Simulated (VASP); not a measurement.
# HCl in VASP 6.6.1, single-point calculation

INCAR

```
NSW = 0
GGA = PE
LREAL = .FALSE.
ISIF = 2
LWAVE = .FALSE.
PREC = Accurate
LCHARG = .FALSE.
ISMEAR = -1
SIGMA = 0.02
IBRION = -1
NELM = 82
ENCUT = 450
NBANDS = 28
EDIFF = 1E-7
LASPH = .TRUE.
```

KPOINTS

```
KPOINTS created by Atomic Simulation Environment
0
Gamma
10 10 10
0 0 0
```

POSCAR

```
H  Cl
 1.0000000000000000
     0.0000000000000000    3.4081898358000000    3.4083410983000002
     1.4783768089000000    0.0000000000000000    3.4083410983000002
     1.4783768089000000    3.4081898358000000    0.0000000000000000
 H   Cl
   1   1
Cartesian
  0.0000000000000000  0.0000000000000000  0.0000000000000000
  1.4783768089000000  3.4081898358000000  3.4083410983000011
```

The recommended PBE PAW datasets give the neutral cell 8 valence electrons.

Command

```
mpirun -np 1 vasp_std
```

Question: Predict the outcome of this run.

Answer: It converged. Results: gap between bands v and c on the k mesh 3.03 eV; least direct gap on the k mesh 3.44 eV; pressure 5.5 GPa. Band v is the last that the valence electrons fill when counted band by band, and c is the next.

OSZICAR

```
N       E                     dE             d eps       ncg     rms          rms(c)
DAV:   1     0.303102393612E+02    0.30310E+02   -0.24408E+03  9592   0.200E+02
DAV:   2    -0.449906142565E+01   -0.34809E+02   -0.33210E+02 12244   0.672E+01
DAV:   3    -0.553707691751E+01   -0.10380E+01   -0.10322E+01 11504   0.105E+01
DAV:   4    -0.554101078210E+01   -0.39339E-02   -0.39335E-02 11284   0.673E-01
DAV:   5    -0.554103614684E+01   -0.25365E-04   -0.25365E-04 11300   0.517E-02    0.559E+00
DAV:   6    -0.550194847737E+01    0.39088E-01   -0.64112E-02 10940   0.578E-01    0.364E+00
DAV:   7    -0.550613018720E+01   -0.41817E-02   -0.41438E-02 11648   0.518E-01    0.862E-01
DAV:   8    -0.550615906890E+01   -0.28882E-04   -0.47759E-03 11132   0.162E-01    0.113E-01
DAV:   9    -0.550619752247E+01   -0.38454E-04   -0.11690E-04 11452   0.361E-02    0.361E-02
DAV:  10    -0.550622745076E+01   -0.29928E-04   -0.16472E-05 10856   0.138E-02    0.781E-03
DAV:  11    -0.550622826779E+01   -0.81703E-06   -0.91788E-07 11964   0.302E-03    0.629E-03
DAV:  12    -0.550622845879E+01   -0.19101E-06   -0.68188E-08 10780   0.892E-04    0.938E-04
DAV:  13    -0.550622839706E+01    0.61729E-07   -0.31747E-09  6472   0.183E-04
   1 F= -.55062284E+01 E0= -.55062284E+01  d E =-.187679E-14
```

On sound settings PBE gives a gap of 3.03 eV on its mesh and a pressure of 5.6 GPa for the intended cell.

The VASP run behind this (2 atoms in its input) needed 2.3 min of wall time on one MPI rank of Intel Xeon Platinum 8488C. The host was shared, so the time is rough.
